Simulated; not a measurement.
NiI2:

```
I Ni
1.0
     1.94600    1.12352    6.54467
    -1.94600    1.12352    6.54467
     0.00000   -2.24705    6.54467
I Ni
2 1
Direct
  0.75000 0.75000 0.75000
  0.25000 0.25000 0.25000
  0.00000 0.00000 0.00000
```

Base run:

| Property | Result |
| --- | --- |
| Program | unnamed code |
| Functional | PBE |
| Potentials or basis | built-in PAW |
| Cutoff | 420 eV (not typed: the program's choice for these potentials) |
| k mesh | 8 × 8 × 8 |
| Occupations | fermi-dirac, width 0.05 eV |
| Spin | collinear spin, ferromagnetic start |
| Starting moments | [0.0, 0.0, 1.0] μB |

Its results: band gap on the k mesh none (metal or under the smearing width); pressure -0.2 GPa; largest force 0.803 eV/Å.

**Question.** The run is repeated on the same cell with these changes: spin from collinear spin, ferromagnetic start to no spin polarisation. What comes out?

**Answer.** Band gap on the k mesh none (metal or under the smearing width); pressure -2.4 GPa; largest force 0.843 eV/Å.

Caveats: semilocal functionals often make such compounds metallic where correlation or magnetic order opens a gap, which also shifts bond lengths.

Of two timed runs behind this (PBE single point; inputs of 3 atoms), the shorter took 5.6 s of wall time and the longer 22 s, on 2 threads of Arm Neoverse V1. Launch command: `dft run input.yaml --threads 2 --pin off --max-ram 5632MiB --backend cpu --events-out ev --progress --plain --runs-dir out`. The hosts were shared, and the program was a development build.
